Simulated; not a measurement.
The system is PdAu3.

```
Au Pd
1.0
    -2.05260    2.05260    4.00265
     2.05260   -2.05260    4.00265
     2.05260    2.05260   -4.00265
Au Pd
3 1
Direct
  0.50000 0.50000 0.00000
  0.25000 0.75000 0.50000
  0.75000 0.25000 0.50000
  0.00000 0.00000 0.00000
```

The cell comes from a database or a generator and needn't be the stable form of this composition.

Base run:

```yaml
Program: an electronic-structure code
Functional: LDA
Potentials_or_basis: all-electron LAPW, scalar-relativistic
Cutoff: 233 eV
Density_cutoff: 934 eV
Basis_error_allowed: 0.002 eV/atom
k_mesh: 9 × 9 × 9
Occupations: fermi-dirac, width 0.05 eV
Spin: no spin polarisation
```

Its results: pressure -10.1 GPa.

Question: The run is repeated on the same cell with these changes: functional from LDA to PBEsol. What comes out?

Answer: Pressure -5.4 GPa.

PBEsol binds less tightly than LDA, so the same cell stands under more pressure.

Not every run made on this cell is shown here.

Wall times with 4 atoms in the input: PBEsol band structure, 2.3 min; LDA band structure, 2.7 min. They ran on 2 threads of Intel Xeon at 2.5 GHz (Skylake/Cascade Lake). The times give a sense of scale, and aren't a controlled comparison. The hosts were shared, and the program was a development build.
